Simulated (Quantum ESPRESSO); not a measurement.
# TaS2 (R3m) in Quantum ESPRESSO: equation of state

How stiff is TaS2 in PBE, and what volume does it want? The cell is scaled to several volumes.

Everything below comes from runs of Quantum ESPRESSO 7.5. Logs are shortened: lines on timing, memory, paths and dates and some standing lists are left out, and cuts for length are marked.

**1. Starting point**

The structure is trigonal, space group R3m (No. 160). The conventional cell has a = 3.338 Å, b = 3.338 Å, c = 18.985 Å, α = 90.00°, β = 90.00°, γ = 120.00°. Around Ta (site symmetry 3m) lie 6 S at 2.47 Å. S (site symmetry 3m) has 3 Ta at 2.47 Å as nearest neighbours. Around S (site symmetry 3m) lie 3 Ta at 2.47 Å.

Measurements of this composition are mostly on another form, of space group No. 194.

**2. Single point, PBE, 19.13 Å³/atom**

Contents of pw.in:

```
&CONTROL
  calculation = 'scf'
  prefix = 'pwscf'
  outdir = './tmp'
  pseudo_dir = './pseudo'
  tprnfor = .true.
  tstress = .true.
  disk_io = 'nowf'
/
&SYSTEM
  ibrav = 0
  nat = 3
  ntyp = 2
  ecutwfc = 55
  ecutrho = 440
  nbnd = 19
  occupations = 'smearing'
  smearing = 'fd'
  degauss = 0.00367493
/
&ELECTRONS
  conv_thr = 6d-10
  electron_maxstep = 120
  mixing_beta = 0.5
/
ATOMIC_SPECIES
Ta   180.9479 Ta_pbe_v1.uspp.F.UPF
S     32.0600 s_pbe_v1.4.uspp.F.UPF
CELL_PARAMETERS angstrom
   1.6347460483    0.9438210711    6.1992260361
  -1.6347460483    0.9438210711    6.1992260361
   0.0000000000   -1.8876421421    6.1992260361
ATOMIC_POSITIONS crystal
Ta     0.1667489900    0.1667489900    0.1667489900
S      0.4184459300    0.4184459300    0.4184459300
S      0.5818050800    0.5818050800    0.5818050800
K_POINTS automatic
9 9 9 0 0 0
```

Potentials or basis: SSSP 1.3 efficiency PBE.

Started as:

```console
$ OMP_NUM_THREADS=1 pw.x -in pw.in > pw.out
```

pw.out:

```text
This program is part of the open-source Quantum ESPRESSO suite
     for quantum simulation of materials; please cite
         "P. Giannozzi et al., J. Phys.:Condens. Matter 21 395502 (2009);
         "P. Giannozzi et al., J. Phys.:Condens. Matter 29 465901 (2017);
         "P. Giannozzi et al., J. Chem. Phys. 152 154105 (2020);
     in publications or presentations arising from this work. More details at

     Message from routine setup:
     using ibrav=0 with symmetry is DISCOURAGED, use correct ibrav instead

     G-vector sticks info
     --------------------
     sticks:   dense  smooth     PW     G-vecs:    dense   smooth      PW
     Sum        2559    1277    423                60319    21409    3967

     Using Slab Decomposition

     bravais-lattice index     =            0
     lattice parameter (alat)  =      12.2459  a.u.
     unit-cell volume          =     387.2802 (a.u.)^3
     number of atoms/cell      =            3
     number of atomic types    =            2
     number of electrons       =        25.00
     number of Kohn-Sham states=           19
     kinetic-energy cutoff     =      55.0000  Ry
     charge density cutoff     =     440.0000  Ry
     scf convergence threshold =      6.0E-10
     mixing beta               =       0.5000
     number of iterations used =            8  plain     mixing
     Exchange-correlation=  SLA  PW   PBX  PBC
                           (   1   4   3   4   0   0   0)

     celldm(1)=  12.245891  celldm(2)=   0.000000  celldm(3)=   0.000000
     celldm(4)=   0.000000  celldm(5)=   0.000000  celldm(6)=   0.000000

     crystal axes: (cart. coord. in units of alat)
               a(1) = (   0.252266   0.145646   0.956634 )
               a(2) = (  -0.252266   0.145646   0.956634 )
               a(3) = (   0.000000  -0.291292   0.956634 )

     reciprocal axes: (cart. coord. in units 2 pi/alat)
               b(1) = (  1.982035  1.144328  0.348444 )
               b(2) = ( -1.982035  1.144328  0.348444 )
               b(3) = (  0.000000 -2.288656  0.348444 )

     PseudoPot. # 1 for Ta read from file:
     Ta_pbe_v1.uspp.F.UPF
     Pseudo is Ultrasoft + core correction, Zval = 13.0
     Generated by new atomic code, or converted to UPF format
     Using radial grid of  921 points,  7 beta functions with:
                l(1) =   0
                l(2) =   0
                l(3) =   1
                l(4) =   1
                l(5) =   2
                l(6) =   2
                l(7) =   3
     Q(r) pseudized with  6 coefficients,  rinner =    1.300   1.300   1.300
                                                       1.300   1.300   1.300
                                                       1.300

     PseudoPot. # 2 for S  read from file:
     s_pbe_v1.4.uspp.F.UPF
     Pseudo is Ultrasoft + core correction, Zval =  6.0
     Generated by new atomic code, or converted to UPF format
     Using radial grid of  907 points,  6 beta functions with:
                l(1) =   0
                l(2) =   0
                l(3) =   1
                l(4) =   1
                l(5) =   2
                l(6) =   2
     Q(r) pseudized with  8 coefficients,  rinner =    1.300   1.300   1.300
                                                       1.300   1.300

     atomic species   valence    mass     pseudopotential
     Ta               13.00   180.94790     Ta( 1.00)
     S                 6.00    32.06000     S ( 1.00)

      6 Sym. Ops. (no inversion) found

   Cartesian axes

     site n.     atom                  positions (alat units)
         1        Ta     tau(   1) = (  -0.0000000   0.0000000   0.4785534  )
         2        S      tau(   2) = (   0.0000000   0.0000000   1.2008992  )
         3        S      tau(   3) = (   0.0000000   0.0000000   1.6697240  )

     number of k points=    85  Fermi-Dirac smearing, width (Ry)=  0.0037
                       cart. coord. in units 2pi/alat
        k(    1) = (   0.0000000   0.0000000   0.0000000), wk =   0.0027435
        k(    2) = (   0.0000000  -0.2542952   0.0387160), wk =   0.0164609
        k(    3) = (   0.0000000  -0.5085903   0.0774320), wk =   0.0164609
        k(    4) = (   0.0000000  -0.7628855   0.1161480), wk =   0.0164609
        k(    5) = (   0.0000000  -1.0171807   0.1548639), wk =   0.0164609
        k(    6) = (  -0.2202261  -0.1271476   0.0774320), wk =   0.0164609
[... 77 lines left out ...]
        k(   84) = (   0.0000000   0.0000000   0.4645918), wk =   0.0054870
        k(   85) = (   0.0000000   2.0343613   0.1548639), wk =   0.0164609

     Dense  grid:    60319 G-vectors     FFT dimensions: (  81,  81,  81)

     Smooth grid:    21409 G-vectors     FFT dimensions: (  60,  60,  60)

     Initial potential from superposition of free atoms

     starting charge      24.9988, renormalised to      25.0000

     negative rho (up, down):  9.430E-02 0.000E+00
     Starting wfcs are   21 randomized atomic wfcs

     Self-consistent Calculation

     iteration #  1     ecut=    55.00 Ry     beta= 0.50
     Davidson diagonalization with overlap
     ethr =  1.00E-02,  avg # of iterations =  5.0

     Threshold (ethr) on eigenvalues was too large:
     Diagonalizing with lowered threshold

     Davidson diagonalization with overlap
     ethr =  4.50E-04,  avg # of iterations =  2.0

     negative rho (up, down):  9.687E-02 0.000E+00

     total energy              =    -190.27853550 Ry
     estimated scf accuracy    <       0.12077989 Ry

     iteration #  2     ecut=    55.00 Ry     beta= 0.50
     Davidson diagonalization with overlap
     ethr =  4.83E-04,  avg # of iterations =  2.0

     negative rho (up, down):  9.824E-02 0.000E+00

     total energy              =    -190.29384046 Ry
     estimated scf accuracy    <       0.02568286 Ry

     iteration #  3     ecut=    55.00 Ry     beta= 0.50
     Davidson diagonalization with overlap
     ethr =  1.03E-04,  avg # of iterations =  5.4

     negative rho (up, down):  9.892E-02 0.000E+00

     total energy              =    -190.29932548 Ry
     estimated scf accuracy    <       0.02346968 Ry

     iteration #  4     ecut=    55.00 Ry     beta= 0.50
     Davidson diagonalization with overlap
     ethr =  9.39E-05,  avg # of iterations =  1.4

     negative rho (up, down):  1.000E-01 0.000E+00

     total energy              =    -190.30265439 Ry
     estimated scf accuracy    <       0.00069135 Ry

     iteration #  5     ecut=    55.00 Ry     beta= 0.50
     Davidson diagonalization with overlap
     ethr =  2.77E-06,  avg # of iterations =  6.7

     negative rho (up, down):  1.001E-01 0.000E+00

     total energy              =    -190.30273626 Ry
     estimated scf accuracy    <       0.00013012 Ry

     iteration #  6     ecut=    55.00 Ry     beta= 0.50
     Davidson diagonalization with overlap
     ethr =  5.20E-07,  avg # of iterations =  2.0
[... 15 lines left out ...]
     iteration #  8     ecut=    55.00 Ry     beta= 0.50
     Davidson diagonalization with overlap
     ethr =  6.74E-09,  avg # of iterations =  1.8

     negative rho (up, down):  1.001E-01 0.000E+00

     total energy              =    -190.30276075 Ry
     estimated scf accuracy    <       0.00000020 Ry

     iteration #  9     ecut=    55.00 Ry     beta= 0.50
     Davidson diagonalization with overlap
     ethr =  7.84E-10,  avg # of iterations =  2.1

     negative rho (up, down):  1.001E-01 0.000E+00

     total energy              =    -190.30276080 Ry
     estimated scf accuracy    <       0.00000002 Ry

     iteration # 10     ecut=    55.00 Ry     beta= 0.50
     Davidson diagonalization with overlap
     ethr =  9.32E-11,  avg # of iterations =  2.0

     negative rho (up, down):  1.001E-01 0.000E+00

     total energy              =    -190.30276081 Ry
     estimated scf accuracy    <          1.1E-09 Ry

     iteration # 11     ecut=    55.00 Ry     beta= 0.50
     Davidson diagonalization with overlap
     ethr =  4.48E-12,  avg # of iterations =  3.4

     negative rho (up, down):  1.001E-01 0.000E+00

     End of self-consistent calculation

          k = 0.0000 0.0000 0.0000 (  2709 PWs)   bands (ev):

   -58.0681 -24.6345 -24.4691 -24.4691  -4.7658  -2.7213   3.4133   7.0964
     7.0964   8.3165   8.3165   9.2777  10.4551  13.1163  13.1163  13.4352
    13.4352  14.6604  17.9602

          k = 0.0000-0.2543 0.0387 (  2678 PWs)   bands (ev):

   -58.0659 -24.6256 -24.5151 -24.4795  -4.5734  -2.6859   3.6432   6.5875
     7.2714   7.7386   8.0245   9.3368  10.4035  12.9757  13.1820  13.3079
    13.5200  15.5502  18.6749

          k = 0.0000-0.5086 0.0774 (  2665 PWs)   bands (ev):

   -58.0604 -24.6298 -24.6030 -24.5056  -4.0543  -2.5897   4.1879   5.6311
     6.7485   7.4330   7.7155   9.0423   9.9048  12.6884  13.1607  13.6845
    14.2956  17.0805  18.6726

          k = 0.0000-0.7629 0.1161 (  2661 PWs)   bands (ev):

   -58.0542 -24.7571 -24.5771 -24.5351  -3.3862  -2.4675   4.1941   5.3101
     5.8756   6.9095   8.1971   8.6412   9.3092  13.1390  13.2687  14.2833
    14.8960  16.7803  17.9719

          k = 0.0000-1.0172 0.1549 (  2665 PWs)   bands (ev):

   -58.0501 -24.8386 -24.5602 -24.5543  -2.8790  -2.3806   3.7080   5.1970
     5.6106   6.6189   8.4383   8.4787   9.3388  13.5799  13.8083  14.4964
    15.1483  15.5203  17.4090

          k =-0.2202-0.1271 0.0774 (  2685 PWs)   bands (ev):

   -58.0659 -24.6256 -24.5151 -24.4795  -4.5676  -2.6981   3.6721   6.5926
     7.2646   7.7175   8.0383   9.2391  10.4712  12.9946  13.2073  13.2575
    13.5399  15.5581  18.7084

          k =-0.2202-0.3814 0.1161 (  2678 PWs)   bands (ev):

   -58.0621 -24.6098 -24.5914 -24.5018  -4.2058  -2.6401   4.1010   5.8966
     7.0888   7.4228   7.5255   9.1430  10.1661  12.6633  13.1443  13.3837
    14.2634  16.9026  18.9389

          k =-0.2202-0.6357 0.1549 (  2668 PWs)   bands (ev):

   -58.0562 -24.7029 -24.5856 -24.5390  -3.6029  -2.5271   4.4996   5.2931
     6.1372   6.9303   7.7431   8.8431   9.5960  12.6502  13.3842  13.8664
    15.0228  17.6777  18.5146
[... 433 lines left out ...]
          k =-0.2202 1.9072 0.1161 (  2661 PWs)   bands (ev):

   -58.0621 -24.6099 -24.5914 -24.5018  -4.0647  -2.8805   4.8695   5.8616
     6.5391   7.3713   7.4978   8.5395  10.2580  12.9332  13.1255  13.6378
    14.3067  17.1758  18.6566

          k =-0.2202 1.6529 0.1549 (  2660 PWs)   bands (ev):

   -58.0562 -24.7029 -24.5856 -24.5390  -3.4806  -2.7027   4.8284   5.6244
     5.8753   6.7081   7.6817   8.4339   9.5598  12.9572  13.5071  13.8312
    15.1137  17.5678  18.7502

          k = 1.5416 0.8900-0.1936 (  2659 PWs)   bands (ev):

   -58.0604 -24.6298 -24.6030 -24.5056  -3.9013  -2.8396   4.9626   5.6608
     6.2328   7.4840   7.6717   8.2234   9.9764  13.0118  13.3734  13.6059
    14.4410  17.4866  18.4685

          k = 0.0000 0.0000 0.4646 (  2677 PWs)   bands (ev):

   -58.0681 -24.6346 -24.4691 -24.4691  -4.6041  -3.0472   4.2937   7.0785
     7.0785   7.3485   8.3528   8.3528  11.4452  13.1824  13.1824  13.3195
    13.3195  14.8446  18.3396

          k = 0.0000 2.0344 0.1549 (  2674 PWs)   bands (ev):

   -58.0659 -24.6257 -24.5151 -24.4795  -4.4090  -2.9979   4.5401   6.5623
     6.9326   7.2486   8.0642   8.4066  10.9632  13.1102  13.1827  13.4177
    13.6008  15.7477  19.0511

     the Fermi energy is     9.6877 ev

!    total energy              =    -190.30276081 Ry
     estimated scf accuracy    <          8.3E-11 Ry
     smearing contrib. (-TS)   =      -0.00131141 Ry
     internal energy E=F+TS    =    -190.30144940 Ry

     The total energy is F=E-TS. E is the sum of the following terms:
     one-electron contribution =     -69.84201488 Ry
     hartree contribution      =      44.60742643 Ry
     xc contribution           =     -59.32990679 Ry
     ewald contribution        =    -105.73695415 Ry

     convergence has been achieved in  11 iterations

     negative rho (up, down):  1.001E-01 0.000E+00

     Forces acting on atoms (cartesian axes, Ry/au):

     atom    1 type  1   force =     0.00000000    0.00000000   -0.00038433
     atom    2 type  2   force =    -0.00000000   -0.00000000   -0.04736879
     atom    3 type  2   force =    -0.00000000   -0.00000000    0.04775312

     Total force =     0.067263     Total SCF correction =     0.000008

     Computing stress (Cartesian axis) and pressure

     negative rho (up, down):  1.001E-01 0.000E+00
          total   stress  (Ry/bohr**3)                   (kbar)     P=      104.18
   0.00066250   0.00000000   0.00000000           97.46        0.00        0.00
  -0.00000000   0.00066250  -0.00000000           -0.00       97.46       -0.00
   0.00000000  -0.00000000   0.00079965            0.00       -0.00      117.63

=------------------------------------------------------------------------------=
   JOB DONE.
=------------------------------------------------------------------------------=
```

Wall time 4.6 min (1 thread of Arm Neoverse V1, shared host); peak memory 0.5 GiB.

Results:

* Free energy: -2589.2010 eV
* Pressure: 10.4 GPa
* Largest force: 1.228 eV/Å
* Band gap on the k mesh: none (metal or under the smearing width)

Caveat: forces of over 1 eV/Å show positions far from the minimum, so gaps and moduli don't describe the material at rest.

**3. Single point, PBE, 19.54 Å³/atom**

pw.in: that of step 2 with these lines changed.

```diff
@@ -29,5 +29,5 @@
 CELL_PARAMETERS angstrom
-   1.6347460483    0.9438210711    6.1992260361
-  -1.6347460483    0.9438210711    6.1992260361
-   0.0000000000   -1.8876421421    6.1992260361
+   1.6462587237    0.9504679173    6.2428839959
+  -1.6462587237    0.9504679173    6.2428839959
+   0.0000000000   -1.9009358346    6.2428839959
 ATOMIC_POSITIONS crystal
```

Potentials or basis: SSSP 1.3 efficiency PBE.

Started as:

```console
$ OMP_NUM_THREADS=1 pw.x -in pw.in > pw.out
```

Run time: 4.6 min. Hardware: 1 thread of Arm Neoverse V1, shared host; peak memory 0.52 GiB.

It converged, with:

* Free energy: -2589.2676 eV
* Pressure: 7.1 GPa
* Largest force: 0.855 eV/Å
* Band gap on the k mesh: none (metal or under the smearing width)

**4. Single point, PBE, 19.94 Å³/atom**

pw.in: that of step 3 with these lines changed.

```diff
@@ -29,5 +29,5 @@
 CELL_PARAMETERS angstrom
-   1.6462587237    0.9504679173    6.2428839959
-  -1.6462587237    0.9504679173    6.2428839959
-   0.0000000000   -1.9009358346    6.2428839959
+   1.6576125910    0.9570230756    6.2859397289
+  -1.6576125910    0.9570230756    6.2859397289
+   0.0000000000   -1.9140461512    6.2859397289
 ATOMIC_POSITIONS crystal
```

Started as:

```console
$ OMP_NUM_THREADS=1 pw.x -in pw.in > pw.out
```

Wall time 4.7 min (1 thread of Arm Neoverse V1, shared host); peak memory 0.53 GiB.

It converged, with:

* Free energy: -2589.3101 eV
* Pressure: 4.1 GPa
* Largest force: 0.509 eV/Å
* Band gap on the k mesh: none (metal or under the smearing width)

**5. Single point, PBE, 20.35 Å³/atom**

pw.in: that of step 4 with these lines changed.

```diff
@@ -29,5 +29,5 @@
 CELL_PARAMETERS angstrom
-   1.6576125910    0.9570230756    6.2859397289
-  -1.6576125910    0.9570230756    6.2859397289
-   0.0000000000   -1.9140461512    6.2859397289
+   1.6688130158    0.9634896439    6.3284135830
+  -1.6688130158    0.9634896439    6.3284135830
+   0.0000000000   -1.9269792878    6.3284135830
 ATOMIC_POSITIONS crystal
```

Potentials or basis: SSSP 1.3 efficiency PBE.

Started as:

```console
$ OMP_NUM_THREADS=1 pw.x -in pw.in > pw.out
```

pw.out:

```text
This program is part of the open-source Quantum ESPRESSO suite
     for quantum simulation of materials; please cite
         "P. Giannozzi et al., J. Phys.:Condens. Matter 21 395502 (2009);
         "P. Giannozzi et al., J. Phys.:Condens. Matter 29 465901 (2017);
         "P. Giannozzi et al., J. Chem. Phys. 152 154105 (2020);
     in publications or presentations arising from this work. More details at

     Message from routine setup:
     using ibrav=0 with symmetry is DISCOURAGED, use correct ibrav instead

     G-vector sticks info
     --------------------
     sticks:   dense  smooth     PW     G-vecs:    dense   smooth      PW
     Sum        2669    1331    433                64159    22671    4233

     Using Slab Decomposition

     bravais-lattice index     =            0
     lattice parameter (alat)  =      12.5011  a.u.
     unit-cell volume          =     412.0002 (a.u.)^3
     number of atoms/cell      =            3
     number of atomic types    =            2
     number of electrons       =        25.00
[... 777 lines left out ...]
     6.2324   6.5022   7.2514   7.5532   9.9903  12.0439  12.0750  12.2918
    12.4989  14.5499  17.7891

     the Fermi energy is     8.8496 ev

!    total energy              =    -190.31231043 Ry
     estimated scf accuracy    <          1.1E-10 Ry
     smearing contrib. (-TS)   =      -0.00142057 Ry
     internal energy E=F+TS    =    -190.31088986 Ry

     The total energy is F=E-TS. E is the sum of the following terms:
     one-electron contribution =     -72.75385774 Ry
     hartree contribution      =      45.19675323 Ry
     xc contribution           =     -59.17533389 Ry
     ewald contribution        =    -103.57845147 Ry

     convergence has been achieved in  11 iterations

     negative rho (up, down):  9.976E-02 0.000E+00

     Forces acting on atoms (cartesian axes, Ry/au):

     atom    1 type  1   force =     0.00000000    0.00000000   -0.00014213
     atom    2 type  2   force =     0.00000000    0.00000000   -0.00721065
     atom    3 type  2   force =     0.00000000    0.00000000    0.00735278

     Total force =     0.010299     Total SCF correction =     0.000022

     Computing stress (Cartesian axis) and pressure

     negative rho (up, down):  9.976E-02 0.000E+00
          total   stress  (Ry/bohr**3)                   (kbar)     P=       13.88
   0.00005565  -0.00000000  -0.00000000            8.19       -0.00       -0.00
   0.00000000   0.00005565   0.00000000            0.00        8.19        0.00
   0.00000000   0.00000000   0.00017181            0.00        0.00       25.27

=------------------------------------------------------------------------------=
   JOB DONE.
=------------------------------------------------------------------------------=
```

Run time: 4.6 min. Hardware: 1 thread of Arm Neoverse V1, shared host; peak memory 0.53 GiB.

Results:

```
Free energy            : -2589.3309 eV
Pressure               : 1.4 GPa
Largest force          : 0.189 eV/Å
Band gap on the k mesh : none (metal or under the smearing width)
```

**6. Single point, PBE, 20.76 Å³/atom**

pw.in: that of step 5 with these lines changed.

```diff
@@ -29,5 +29,5 @@
 CELL_PARAMETERS angstrom
-   1.6688130158    0.9634896439    6.3284135830
-  -1.6688130158    0.9634896439    6.3284135830
-   0.0000000000   -1.9269792878    6.3284135830
+   1.6798650797    0.9698705560    6.3703248281
+  -1.6798650797    0.9698705560    6.3703248281
+   0.0000000000   -1.9397411120    6.3703248281
 ATOMIC_POSITIONS crystal
```

Potentials or basis: SSSP 1.3 efficiency PBE.

Started as:

```console
$ OMP_NUM_THREADS=1 pw.x -in pw.in > pw.out
```

Wall time 4.7 min (1 thread of Arm Neoverse V1, shared host); peak memory 0.55 GiB.

The run converged. Its results:

| Quantity | Value |
| --- | --- |
| Free energy | -2589.3321 eV |
| Pressure | -1.0 GPa |
| Largest force | 0.110 eV/Å |
| Band gap on the k mesh | none (metal or under the smearing width) |

**7. Equation of state, PBE**

Potentials or basis: SSSP 1.3 efficiency PBE.

No new run: the results of the series are fitted here.

Results:

* Equilibrium volume: 20.58 Å³/atom
* Bulk modulus at fixed shape and positions: 122 GPa
* Pressure derivative of the bulk modulus: 4.2 (rough: it moves with the points fitted)

Energy against volume, from the lowest point:
| volume (Å³/atom) | energy (meV/atom) |
| --- | --- |
| 19.130 | 43.72 |
| 19.537 | 21.52 |
| 19.944 | 7.35 |
| 20.351 | 0.41 |
| 20.758 | 0.00 |

Caveat: the cell was scaled at fixed shape and fractional positions, which overstates the stiffness of a crystal with free parameters, most of all of layers and chains.
